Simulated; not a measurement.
Property card for CrBrO

All numbers below come from an electronic-structure code, DFT PBE+U+D3(BJ), scalar-relativistic, plane waves, PAW.

Plane waves to 420 eV, a k mesh through Γ of 8×8×4 on the computed 6-atom cell and Gaussian smearing (0.02 eV); U_eff Cr 3.70 eV on the d shells (Löwdin-orthogonalised atomic orbitals); collinear spin from starting moments 2.8 2.8 0 0 0 0 μB.

The structure is relaxed at this level of theory with its symmetry kept. Whether it is the stable form of this composition wasn't checked.

```cif
data_structure
_symmetry_space_group_name_H-M 'P 1'
_symmetry_Int_Tables_number 1
_cell_length_a 3.3156
_cell_length_b 3.8941
_cell_length_c 8.2974
_cell_angle_alpha 90.000
_cell_angle_beta 90.000
_cell_angle_gamma 90.000
_cell_volume 107.13
loop_
_atom_site_label
_atom_site_type_symbol
_atom_site_fract_x
_atom_site_fract_y
_atom_site_fract_z
_atom_site_occupancy
Cr1 Cr 0.50000 0.50000 0.10103 1
Cr2 Cr 0.00000 0.00000 0.89897 1
Br1 Br 0.00000 0.50000 0.32503 1
Br2 Br 0.50000 0.00000 0.67497 1
O1 O 0.00000 0.50000 0.95174 1
O2 O 0.50000 0.00000 0.04826 1
```

Kohn–Sham band gap?

1.18 eV, indirect from Z to (0.312, 0.000, -0.500).

Löwdin character of the top 1 eV of the valence band?

Br 4p 62 %, Cr 3d 18 %, O 2p 18 %.

Löwdin character of the lowest 1 eV of the conduction band?

Cr 3d 62 %, Br 4p 17 %, O 2p 13 %.

Electron masses at the edge by Cartesian direction of the standard setting (m_e; degenerate bands sorted by energy; no spin-orbit coupling)?

x: 0.91; y: 1.2; z: 2.2.

Hole masses at the edge by Cartesian direction of the standard setting (m_e; degenerate bands sorted by energy; no spin-orbit coupling)?

x: 4.6; y: 0.53; z: 1.8.

Bader charges (e)?

Cr (2 in the cell) 1.68, Br (2 in the cell) -0.48, O (2 in the cell) -1.20.

Total moment?

6.00 μB per cell.

Site moments (μB; atoms counted from 1 over the whole cell)?

Cr (atom 1) 2.55, Cr (atom 2) 2.55, Br (atom 3) -0.07, Br (atom 4) -0.07, O (atom 5) -0.07, O (atom 6) -0.07.

The state reached may not be the lowest one.

Only this magnetic start was tried.

Run times: 3 of the runs behind this (inputs of 6 atoms) needed 42 s to 2.9 min of wall time each, on one thread (processor not recorded). The program was a development build.
